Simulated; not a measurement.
**Stiffness of SrCd from strained cells**

```xyz
2
Lattice="4.0356 0.0000 0.0000 0.0000 4.0356 0.0000 0.0000 0.0000 4.0356" Properties=species:S:1:pos:R:3 pbc="T T T"
Sr    2.0178    2.0178    2.0178
Cd    0.0000    0.0000    0.0000
```

Atom numbers follow the list: Sr1, Cd2.

The conventional cell has a = 4.036 Å, b = 4.036 Å, c = 4.036 Å, α = 90.00°, β = 90.00°, γ = 90.00°. Sr (atom 1) has 8 Cd at 3.49 Å as nearest neighbours. Around Cd (atom 2) lie 8 Sr at 3.49 Å.

The cell is the one relaxed in the Materials Project (mp-30496), not relaxed further here; entries there can be hypothetical.

The calculation used DFT, r2SCAN, all-electron LAPW, scalar-relativistic.

The runs use a Γ-centred 9×9×9 k mesh, Fermi–Dirac smearing of 0.05 eV, basis error target 0.5 meV/atom, no spin polarisation.

The unstrained cell is at 0.09 GPa. Large strains and very small stresses are left out. Each strain is applied once, with fractional coordinates held (clamped ions), and σ below is the change of stress, positive in tension. One finite strain gives stress–strain coefficients at this pressure with an error of the order of the strain times third-order constants, a few per cent for each per cent of strain. In a metal the k mesh adds noise of tens of per cent to soft shears.

With xy engineering shear strain of -4 %, the run gives σxy = -0.87 GPa and γxy = 2εxy = -0.0400. Which stiffness follows?

C44 (clamped ions) = σxy/γxy = 22 GPa.

Estimate the stiffness probed by this change, and the stress that it gives: xy engineering shear strain of -1 %.

σxy = -0.23 GPa and γxy = 2εxy = -0.0100, so C44 (clamped ions) = σxy/γxy = 23 GPa.

Run times: 3 timed runs behind this (inputs of 2 atoms) took 19 to 40 s of wall time each, on one thread of Intel Xeon Platinum 8488C (Sapphire Rapids), where recorded. Launch command of the longest: `dft run input.yaml --threads 1 --pin off --max-ram 2048MiB --backend cpu --events-out ev --progress --plain --runs-dir out`. Some hosts were shared, and the program was a development build.
